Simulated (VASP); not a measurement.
NbRu:

```
Ru Nb
1.0
     3.00000    0.00000    0.00000
     0.00000    3.00000    0.00000
     0.00000    0.00000    3.38000
Ru Nb
1 1
Direct
  0.50000 0.50000 0.50000
  0.00000 0.00000 0.00000
```

| Property | Result |
| --- | --- |
| Program | VASP 6.6.1 |
| Task | single point |
| Functional | PBE |
| Potentials or basis | VASP PAW PBE potentials, release 64 (Ru, Nb_pv) |
| Cutoff | 900 eV |
| k mesh | 11 × 11 × 10 |
| Occupations | fermi-dirac, width 0.05 eV |
| Spin | no spin polarisation |

On this cell: pressure 15.0 GPa; largest force under 0.003 eV/Å; band gap on the k mesh none (metal or under the smearing width).

The same run follows on a disturbed copy (grid = ENCUT=900 k=11x11x10 ISMEAR=-1 SIGMA=0.05 PREC=Accurate EDIFF=1e-08 LREAL=False ADDGRID=False LASPH=True; atoms moved at random, drawn with an rms of 0.1 Å):

```
Ru Nb
1.0
     3.00000    0.00000    0.00000
     0.00000    3.00000    0.00000
     0.00000    0.00000    3.38000
Ru Nb
1 1
Direct
  0.47866 0.51219 0.53175
  0.00091 0.98460 0.98415
```

Question: What does the disturbed cell give?

Answer: The energy (extrapolated to zero smearing) moves by +51.3 meV/atom; pressure 18.1 GPa; largest force 1.192 eV/Å; band gap on the k mesh none (metal or under the smearing width).

Forces on the atoms (eV/Å):
```
Ru   0.419 -0.510 -0.992
Nb  -0.419  0.510  0.992
```

Stress tensor (GPa, compression positive):
```
18.61 -0.33 -0.79
-0.33 18.31  0.98
-0.79  0.98 17.40
```

Caveats: so large a pressure means that the cell lies far from this level's equilibrium, or that cutoff or potentials fall short (some runs).

Of two timed runs behind this (PBE single point; inputs of 2 atoms), the shorter took 50 s of wall time and the longer 3.7 min, on one MPI rank of Intel Xeon 6975P-C (Granite Rapids). Launch command: `mpirun -np 1 vasp_std > vasp.out`. The hosts were shared with other jobs, which can slow a run.
